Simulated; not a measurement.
## LaP₁₂Os₄ — ¹⁸⁹Os nuclear quadrupole resonance

Cell: a computed structure from the Materials Project (it need not be an observed phase), taken as it stands.

Space group Im-3 (No. 204); a = 8.1046 Å.

```
site  Wyckoff  site symmetry       x       y       z
  La       2a           m-3.  0.0000  0.0000  0.0000
   P      24g            m..  0.1423  0.3565  0.5000
  Os       8c           .-3.  0.2500  0.2500  0.2500
```

One atom of each set is listed; the run and its k-mesh use a cell of 17 atoms with edges of 7.02, 7.02, 7.02 Å.

Method: Kohn–Sham DFT, r2SCAN, plane waves and PAW, scalar-relativistic, 500 eV cutoff, Γ-centred 6×6×6 k-points, Fermi–Dirac smearing 0.05 eV.

¹⁸⁹Os: I = 3/2, Q = 856.0 mb (year-2017 value). Static lattice, zero field.

**Question.** Predict the zero-field ¹⁸⁹Os lines of each site.

**Answer.** For I = 3/2 there is one line, ν = (|C_Q|/2)(1 + η²/3)^½.

```tsv
site	atoms	V_zz (10²¹ V/m²)	C_Q (MHz)	η	line frequencies (MHz)
Os	4	17.28	358	0.00	178.8
```

An axis of threefold or higher order runs through Os, so V_zz lies along it and η is zero.

The run finds no gap above 0.1 eV (a metal, or nearly one), so the gradients can move by 10 % or more with the k-mesh. Spin–orbit coupling is left out, which by the program's warning shifts gradients at and beside heavy atoms such as Os by some per cent, and by up to a factor of two.

Cost: the run behind this (17 atoms in its input) took 38 s on one thread of Intel Xeon 6975P-C (Granite Rapids). The command was `dft run input.yaml --threads 1 --pin off --max-ram 2560MiB --backend cpu --events-out ev --progress --plain --runs-dir out`. The host was shared, so the time is rough. The program was a development build.
